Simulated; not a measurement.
# LuAs (Fm-3m): band structure with LDA

Aim: the band structure of LuAs with LDA.

Program: an electronic-structure code. These are calculated values, not measurements. Logs are shortened: lines on timing, memory, paths and dates and some standing lists are left out, and cuts for length are marked.

**1. The crystal as given**

It takes space group Fm-3m (No. 225, cubic). The conventional cell has a = 5.676 Å, b = 5.676 Å, c = 5.676 Å, α = 90.00°, β = 90.00°, γ = 90.00°. Around Lu (site symmetry m-3m) lie 6 As at 2.84 Å. As (site symmetry m-3m) has 6 Lu at 2.84 Å as nearest neighbours.

The cell is a database's computed one.

**2. Band structure, LDA, spin-orbit coupling, no magnetisation**

File input.yaml:

```yaml
crystal:
  lattice:
    - [0.0, 2.838190747, 2.838190747]
    - [2.838190747, 0.0, 2.838190747]
    - [2.838190747, 2.838190747, 0.0]
  atoms:
    - { symbol: Lu, position: [0.5, 0.5, 0.5] }
    - { symbol: As, position: [0.0, 0.0, 0.0] }
kpoints:
  mp_grid: { grid: [6, 6, 6] }
  band_path:
    path:
      - [0.0, 0.0, 0.0]
      - [0.5, 0.0, 0.5]
      - [0.5, 0.25, 0.75]
      - [0.375, 0.375, 0.75]
      - [0.0, 0.0, 0.0]
      - [0.5, 0.5, 0.5]
      - [0.625, 0.25, 0.625]
      - [0.5, 0.25, 0.75]
    npoints: 6
scf:
  occupations: { method: fermi_dirac, width: 0.05 }
hamiltonian:
  xc: lda
  pseudopotentials: { kind: all_electron, lapw: { basis_error: 0.001 } }
magnetization:
  noncollinear: true
  spin_orbit: true
output:
  forces: true
  stress: true
  eigenvalues: true
```

Potentials or basis: all-electron LAPW, relativistic spinors.

Launch:

```bash
$ dft run input.yaml --threads 1 --pin off --max-ram 3072MiB --backend cpu --events-out ev --progress --plain --runs-dir out
```

Output:

```text
Warning: RAYON_NUM_THREADS=1 ignored (pool sized by the plan → 1); use --threads N
LAPW: plane waves up to 8.011 Å⁻¹, error target 1.0e-3 eV per atom; Dirac's equation on spinors; As in spheres of 1.337 Å, 23 of its electrons in bands; Lu in spheres of 1.501 Å, 35 of its electrons in bands (how accurate: hamiltonian.pseudopotentials.lapw.basis_error, Limitations)
Engine: dft, x86_64-unknown-linux-gnu
Pseudopotentials: kind: all_electron
Pseudopotential: Lu, LAPW, valence charge 35, lapw/all_electron/dirac/gaussian/Lu, Dirac's equation, gaussian nucleus
Pseudopotential: As, LAPW, valence charge 23, lapw/all_electron/dirac/gaussian/As, Dirac's equation, gaussian nucleus
Functional definition: SPW92
  exchange = slater_x
  correlation = pw_c
non-collinear run that drives no moment, with spin-orbit: no starting moment large enough to seed its density (crystal.atoms[].spin), no starting occupations that ask for one, no magnetisation constraint and no magnetic field, so the semilocal B_xc is pinned to zero
Crystal: 2 atoms, lattice volume = 45.725 Å³
Basis set: ecut = 244.51958280683084 eV, 411 PW (Γ), exchange–correlation at level 2
Bands: 70, of which v1, the nominal top of the filled ones, is band 58 counted from 1 (57 counted from 0)
Symmetry: 48 space group operations + 48 with time reversal
Magnetic group: BNS 225.117 (UNI 1619), of the structure as read, at distance tolerance 3.6e-5 Å
k-points: 16 of 216
Non-local potential: Lu, projectors of the file, none
Non-local potential: As, projectors of the file, none
Initial density: superposition of atomic densities (chi_scale 0.1, normalization cell, long waves kept (reshape's long-wave potential 0.00 eV rms))
Initial wavefunctions: plane waves of lowest kinetic energy (no species holds an atomic orbital)
Functional: x = slater, c = lda
iter 1 solved again at ethr=1.91e-3 eV; its pass at ethr=1.00e-1 eV (dr2=1.11e0 eV) is discarded
SCF iter   1: F=—  HF=-457935.355472 eV  |F-HF|=—  |Δ(HF+E_count)|=         —  Δρ=3.46e-2  dr2=1.11e0  dr2_m=0.00e0 (ungated)  ethr=1.91e-3  |M|=0.00e0 ∫|m|=0.00e0 μB  β_m=0.30  ⟨swp⟩=2.0  Hψ=6914  notcnv=0
preconditioner: auto → none  [insulator: Δε(μ)=0.203 eV  Ē_g=11.600 eV  σ=0.050 eV  W_gap=0.74  n_scr=14 (ndim 8)  ℏωp=28.0 eV  f_vac=0.002  D(μ)=0.07/eV (n_scr^D=0)  ε∞_Penn≈6.8]
SCF iter   2: F=—  HF=-457934.988691 eV  |F-HF|=—  |Δ(HF+E_count)|=   3.67e-1  Δρ=1.42e-2  dr2=1.54e-1  dr2_m=0.00e0 (ungated)  ethr=1.91e-3  |M|=0.00e0 ∫|m|=0.00e0 μB  β_m=0.35  ⟨swp⟩=2.0  Hψ=3546  notcnv=0
SCF iter   3: F=—  HF=-457934.948382 eV  |F-HF|=—  |Δ(HF+E_count)|=   4.03e-2  Δρ=6.15e-3  dr2=2.08e-2  dr2_m=0.00e0 (ungated)  ethr=2.66e-4  |M|=0.00e0 ∫|m|=0.00e0 μB  β_m=0.36  ⟨swp⟩=2.0  Hψ=3360  notcnv=0
SCF iter   4: F=—  HF=-457934.942043 eV  |F-HF|=—  |Δ(HF+E_count)|=         —  Δρ=2.84e-3  dr2=2.77e-3  dr2_m=0.00e0 (ungated)  ethr=3.58e-5  |M|=0.00e0 ∫|m|=0.00e0 μB  β_m=0.49  ⟨swp⟩=2.0  Hψ=3352  notcnv=0
the basis was enlarged: its passes take 1023.9 KiB over the memory plan, 1 of 1 planned eigensolver slots
iter 5 solved again at ethr=1.21e-7 eV; its pass at ethr=4.78e-6 eV (dr2=7.00e-5 eV) is discarded
SCF iter   5: F=—  HF=-457934.941465 eV  |F-HF|=—  |Δ(HF+E_count)|=   5.78e-4  Δρ=4.44e-4  dr2=7.00e-5  dr2_m=0.00e0 (ungated)  ethr=1.21e-7  |M|=0.00e0 ∫|m|=0.00e0 μB  β_m=0.48  ⟨swp⟩=2.0  Hψ=5622  notcnv=0
SCF iter   6: F=—  HF=-457934.941455 eV  |F-HF|=—  |Δ(HF+E_count)|=   9.82e-6  Δρ=6.65e-5  dr2=1.56e-6  dr2_m=0.00e0 (ungated)  ethr=1.21e-7  |M|=0.00e0 ∫|m|=0.00e0 μB  β_m=0.67  ⟨swp⟩=2.0  Hψ=3352  notcnv=0
SCF iter   7: F=—  HF=-457934.941454 eV  |F-HF|=—  |Δ(HF+E_count)|=   3.51e-7  Δρ=2.60e-5  dr2=6.34e-7  dr2_m=0.00e0 (ungated)  ethr=2.68e-9  |M|=0.00e0 ∫|m|=0.00e0 μB  β_m=0.69  ⟨swp⟩=2.3  Hψ=3362  notcnv=0
SCF iter   8: F=-457934.941454 eV  HF=-457934.941454 eV  |F-HF|=1.98e-9  |Δ(HF+E_count)|=   2.52e-7  Δρ=1.44e-6  dr2=1.35e-9  dr2_m=0.00e0 (ungated)  ethr=1.09e-9  |M|=0.00e0 ∫|m|=0.00e0 μB  ⟨swp⟩=2.0  Hψ=3352  notcnv=0
SCF 1 converged in 8 iterations: F = -457934.941454 eV  dr2 = 1.35e-9
NSCF: frozen V_eff on 43 k-points
SCF converged after 8 iterations
Magnetization: |M| = 0.0000 μB,  M = (+0.0000, +0.0000, +0.0000) μB
Absolute magnetization: 0.0000 μB (∫|m|)
  site 0: m = (+0.0000, +0.0000, +0.0000) μB, |m| = 0.0000 μB  (R = 1.50 Å)
  site 1: m = (+0.0000, +0.0000, +0.0000) μB, |m| = 0.0000 μB  (R = 1.34 Å)
Free energy (F): -457934.941454 eV
Harris-Foulkes:  -457934.941454 eV  (|F-HF|=1.98e-9)
Internal energy: -457934.937522 eV  (E = F + TS)
E sigma→0 (E₀):  -457934.939488 eV
Entropy (-TS):   -0.003932 eV (-1.966 meV/atom)
Fermi energy:    14.121503 eV
--- Per-component energies (eV) ---
  E_band       = -2886.319729
  E_kinetic    = 504512.479282
  E_xc         = -10183.866482
  E_electrostatic = -952263.550322  (all electrons and nuclei)
  E_smearing   = -0.003932  (= −TS)
  E_closure    = 0.000000  (closes the sum)
  E_atoms      = -457921.421092  (free atoms, spherical and without spin; not in F)
  Σ components = -457934.941454   (vs F -457934.941454, Δ=0.00e0)
  Basis errors (estimates in eV, not in F): energy 3.4e-4 per atom: plane waves 3.0e-4 (1.6e-4 summed), levels above the bands 2.0e-74, relativity 4.7e-9, radial functions 4.1e-5, core shells 1.6e-6; eigenvalues (radial functions only) 1.7e-6; not estimated: angular momenta, meshes, grids; target (lapw.basis_error) 1.0e-3; muffin-tin radii As 1.337 Å, Lu 1.501 Å
--- Forces (eV/Å), atoms counted from 1 ---
  atom   1  Lu     0.00000000     0.00000000     0.00000000
  atom   2  As     0.00000000     0.00000000     0.00000000
  max |Σ_I F_I| component: 2.33e-25 eV/Å
--- Stress (GPa, compression-positive) ---
       -5.791156       0.000000       0.000000
        0.000000      -5.791156      -0.000000
        0.000000      -0.000000      -5.791156
  P = ⅓ Tr σ = -5.7912 GPa (-57.912 kbar)
--- Band table (eV; the first three rows and the last of 16) ---
  k-point 0: bands = ["-177.9943", "-177.9943", "-177.9943", "-177.9943", "-168.8477", "-168.8477", "-168.0669", "-168.0669", "-168.0601", "-168.0601", "-168.0601", "-168.0601", "-116.1898", "-116.1898", "-111.1554", "-111.1554", "-111.1554", "-111.1554", "-41.6667", "-41.6667", "-20.7778", "-20.7778", "-20.7778", "-20.7778", "-20.0525", "-20.0525", "-20.0525", "-20.0525", "-20.0424", "-20.0424", "-17.4047", "-17.4047", "-10.4779", "-10.4779", "-10.4779", "-10.4779", "2.6960", "2.6960", "8.6258", "8.6258", "8.6258", "8.6258", "8.6476", "8.6476", "10.0876", "10.0876", "10.1611", "10.1611", "10.1611", "10.1611", "10.1656", "10.1656", "14.6285", "14.6285", "15.1099", "15.1099", "15.1099", "15.1099", "15.6692", "15.6692", "15.6692", "15.6692", "15.8606", "15.8606", "16.6879", "16.6879", "16.6879", "16.6879", "17.5147", "17.5147"]
  k-point 1: bands = ["-177.9943", "-177.9943", "-177.9943", "-177.9943", "-168.8477", "-168.8477", "-168.0669", "-168.0669", "-168.0601", "-168.0601", "-168.0601", "-168.0601", "-116.1898", "-116.1898", "-111.1554", "-111.1554", "-111.1554", "-111.1554", "-41.6658", "-41.6658", "-20.7779", "-20.7779", "-20.7778", "-20.7778", "-20.0536", "-20.0536", "-20.0525", "-20.0525", "-20.0422", "-20.0422", "-17.4098", "-17.4098", "-10.5110", "-10.5110", "-10.4807", "-10.4807", "3.0330", "3.0330", "8.6266", "8.6266", "8.6304", "8.6304", "8.6471", "8.6471", "10.0897", "10.0897", "10.1558", "10.1558", "10.1607", "10.1607", "10.1670", "10.1670", "12.7043", "12.7043", "13.6525", "13.6525", "13.7761", "13.7761", "16.1162", "16.1162", "16.2790", "16.2790", "16.3489", "16.3489", "18.2786", "18.2786", "18.3797", "18.3797", "19.5169", "19.5169"]
  k-point 2: bands = ["-177.9943", "-177.9943", "-177.9943", "-177.9943", "-168.8477", "-168.8477", "-168.0669", "-168.0669", "-168.0601", "-168.0601", "-168.0601", "-168.0601", "-116.1898", "-116.1898", "-111.1554", "-111.1554", "-111.1554", "-111.1554", "-41.6639", "-41.6639", "-20.7782", "-20.7782", "-20.7779", "-20.7779", "-20.0557", "-20.0557", "-20.0525", "-20.0525", "-20.0418", "-20.0418", "-17.4201", "-17.4201", "-10.5755", "-10.5755", "-10.4862", "-10.4862", "3.8538", "3.8538", "8.6351", "8.6351", "8.6415", "8.6415", "8.6466", "8.6466", "9.9786", "9.9786", "10.1557", "10.1557", "10.1649", "10.1649", "10.1748", "10.1748", "10.5064", "10.5064", "12.5427", "12.5427", "12.6345", "12.6345", "16.7393", "16.7393", "17.4264", "17.4264", "17.4300", "17.4300", "20.2720", "20.2720", "20.7941", "20.7941", "20.9079", "20.9079"]
  k-point 15: bands = ["-177.9943", "-177.9943", "-177.9943", "-177.9943", "-168.8477", "-168.8477", "-168.0669", "-168.0669", "-168.0601", "-168.0601", "-168.0601", "-168.0601", "-116.1898", "-116.1898", "-111.1554", "-111.1554", "-111.1554", "-111.1554", "-41.6619", "-41.6619", "-20.7777", "-20.7777", "-20.7767", "-20.7767", "-20.0532", "-20.0532", "-20.0515", "-20.0515", "-20.0413", "-20.0413", "-17.4379", "-17.4379", "-10.5906", "-10.5906", "-10.5507", "-10.5507", "4.1926", "4.1926", "8.6332", "8.6332", "8.6480", "8.6480", "8.6505", "8.6505", "10.1179", "10.1179", "10.1649", "10.1649", "10.1731", "10.1731", "10.1757", "10.1757", "11.2325", "11.2325", "11.9011", "11.9011", "12.0938", "12.0938", "15.9628", "15.9628", "17.5107", "17.5107", "18.3817", "18.3817", "19.1409", "19.1409", "19.5569", "19.5569", "21.3357", "21.3357"]
```

Wall time 30 s (1 thread of AMD EPYC 9R45 (Zen 5), shared host); peak memory 0.52 GiB.

What came out:

- Free energy: -457934.9415 eV
- Pressure: -5.8 GPa
- Band gap along the path: none (metal or under the smearing width)

Levels at the corners of the path, in eV from the Fermi level:
```
point  band 55  band 56  band 57  band 58  band 59  band 60  band 61  band 62
    Γ     0.99     0.99     0.99     0.99     1.55     1.55     1.55     1.55
    X    -0.87    -0.87    -0.44    -0.44    -0.37    -0.37     2.93     2.93
    W    -2.56    -2.56    -2.43    -2.43     3.05     3.05     3.20     3.20
    K    -2.84    -2.84    -1.35    -1.35     1.40     1.40     4.30     4.30
    Γ     0.99     0.99     0.99     0.99     1.55     1.55     1.55     1.55
    L    -1.98    -1.98    -1.89    -1.89     3.91     3.91     4.09     4.09
    U    -2.84    -2.84    -1.35    -1.35     1.40     1.40     4.30     4.30
    W    -2.56    -2.56    -2.43    -2.43     3.05     3.05     3.20     3.20
```

Caveat: the k mesh is thin for a metal, which can move the energy by tens of meV per atom.
